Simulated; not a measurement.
Which YAML input does this script hand to the engine? (unnamed code through its Python package)

Script `scf.py`:
```python
# -*- coding: utf-8 -*-
from pathlib import Path
import itertools
import sys

import dft as az
import numpy as np
from pymatgen.analysis.ewald import EwaldSummation
from pymatgen.core import Structure


def main():
    lattice = az.Lattice.of(
        (6.15687, 0.0, 0.0),
        (0.0, 2.8092, 2.75739),
        (0.0, -2.8092, 2.75739),
    )
    sites = [
        ("Li", (0.5, 0.50166, 0.50166)),
        ("Li", (0.0, 0.50166, 0.50166)),
        ("H", (0.25, 0.13309, 0.98349)),
        ("H", (0.75, 0.98349, 0.13309)),
        ("S", (0.75, 0.99876, 0.47534)),
        ("S", (0.25, 0.47534, 0.99876)),
    ]
    crystal = az.Crystal(lattice=lattice)
    for symbol, position in sites:
        crystal = crystal.atom(symbol, position)

    calculation = (
        crystal.calculation()
        .occupations("Fixed")
        .functional("r2scan")
        .kpoints(3, 5, 5)
        .bader_charges()
        .density()
        .potential()
        .electron_localization_function()
        .output_files(volumetric_format="npy")
    )
    try:
        out = calculation.run(threads=1)
    except az.NonConvergedError as error:
        sys.exit(f"no convergence: {error}")
    except az.RefusalError as error:
        sys.exit(f"input refused: {error}")
    r = out.report

    print(f"free energy      {r['free_energy_ev']:.5f} eV")
    print(f"per atom         {r['free_energy_ev'] / len(out.lattice.sites):.5f} eV")
    print(f"SCF iterations   {r['n_iterations']}  (converged: {r['converged']})")

    final = Structure(out.lattice.cell_ang, [s.symbol for s in out.lattice.sites], [s.position_frac for s in out.lattice.sites])
    charges = [a.partial_charge_e for a in out.bader_charges().atoms]
    shift = sum(charges) / len(charges)
    ionic = final.copy()
    ionic.add_oxidation_state_by_site([q - shift for q in charges])
    print("Bader charges", [round(q, 3) for q in charges])
    print(f"point-charge energy {EwaldSummation(ionic).total_energy / len(ionic):.3f} eV/atom")

    rho = out.density()
    total = sum(channel.density_e_per_ang3 for channel in rho.channels[:2])
    grid_cell = np.asarray(rho.fft_grid_basis) @ out.lattice.cell_ang
    mesh = np.stack(np.meshgrid(*[np.arange(n) / n for n in rho.dims], indexing="ij"), axis=-1)
    for site in out.lattice.sites:
        offset = mesh - site.position_ang @ np.linalg.inv(grid_cell)
        offset -= offset.round()
        distance = np.min([np.linalg.norm((offset + shift) @ grid_cell, axis=-1) for shift in itertools.product((-1, 0, 1), repeat=3)], axis=0)
        inside = [total[distance < radius].sum() * rho.cell_volume_ang3 / total.size for radius in (0.8, 1.0, 1.2)]
        print(site.symbol, "electrons within 0.8, 1.0, 1.2 A:", np.round(inside, 2))

    folder = Path(out.write_results("fields"))
    print("densities in e/A^3, potentials in eV, ELF without unit")
    for name in sorted(p.name for p in folder.glob("*.npy")):
        field = np.load(folder / name)
        print(f"{name:16s} {str(field.shape):16s} min {field.min():10.4f}  mean {field.mean():10.4f}  max {field.max():10.4f}")


if __name__ == "__main__":
    main()
```

Running `python scf.py` prints:
```text
DeckWarning: basis.ecutwfc = 500 eV, auto-derived from the records' recommended cutoffs: set by Li (their level for a meta-GGA)
free energy      -2259.00871 eV
per atom         -376.50145 eV
SCF iterations   6  (converged: True)
Bader charges [0.89, 0.89, -0.039, -0.039, -0.852, -0.852]
point-charge energy -2.290 eV/atom
Li electrons within 0.8, 1.0, 1.2 A: [2.02 2.16 2.38]
Li electrons within 0.8, 1.0, 1.2 A: [2.03 2.16 2.38]
H electrons within 0.8, 1.0, 1.2 A: [1.07 1.63 2.28]
H electrons within 0.8, 1.0, 1.2 A: [1.07 1.63 2.28]
S electrons within 0.8, 1.0, 1.2 A: [2.13 3.6  4.88]
S electrons within 0.8, 1.0, 1.2 A: [2.13 3.6  4.88]
densities in e/A^3, potentials in eV, ELF without unit
elf.npy          (45, 30, 30)     min     0.0012  mean     0.3445  max     0.9986
rho.npy          (45, 30, 30)     min    -0.0370  mean     0.2097  max     9.4815
v_es.npy         (45, 30, 30)     min   -61.0776  mean     1.4686  max     6.4726
v_tot.npy        (45, 30, 30)     min   -81.5323  mean    -6.5432  max     3.4135
```
(Warnings from the package without file and line.)

`input.yaml`:
```yaml
crystal:
  lattice:
    - [6.15687, 0.0, 0.0]
    - [0.0, 2.8092, 2.75739]
    - [0.0, -2.8092, 2.75739]
  atoms:
    - { symbol: Li, position: [0.5, 0.50166, 0.50166] }
    - { symbol: Li, position: [0.0, 0.50166, 0.50166] }
    - { symbol: H, position: [0.25, 0.13309, 0.98349] }
    - { symbol: H, position: [0.75, 0.98349, 0.13309] }
    - { symbol: S, position: [0.75, 0.99876, 0.47534] }
    - { symbol: S, position: [0.25, 0.47534, 0.99876] }
kpoints:
  mp_grid:
    grid: [3, 5, 5]
hamiltonian:
  xc: r2scan
scf:
  occupations:
    method: fixed
output:
  write_density: true
  write_potential: true
  volumetric_format: npy
  elf: true
  bader: true
```

Reading the output:
- Absolute energies stand on the zero of these potentials, so only differences at equal settings mean something.
- Grid values close to the nuclei reflect the PAW or pseudopotential construction, not the all-electron fields.
- The structure is a deposited one; some such entries were measured under pressure or heat, so a shift against it needn't be the functional's error alone.
- Finished in 55 s on 1 thread of Intel(R) Xeon(R) 6975P-C (Granite Rapids), on a shared host, peak memory 0.54 GiB.

(Lines on the test bed's own set-up are left out of the output.)
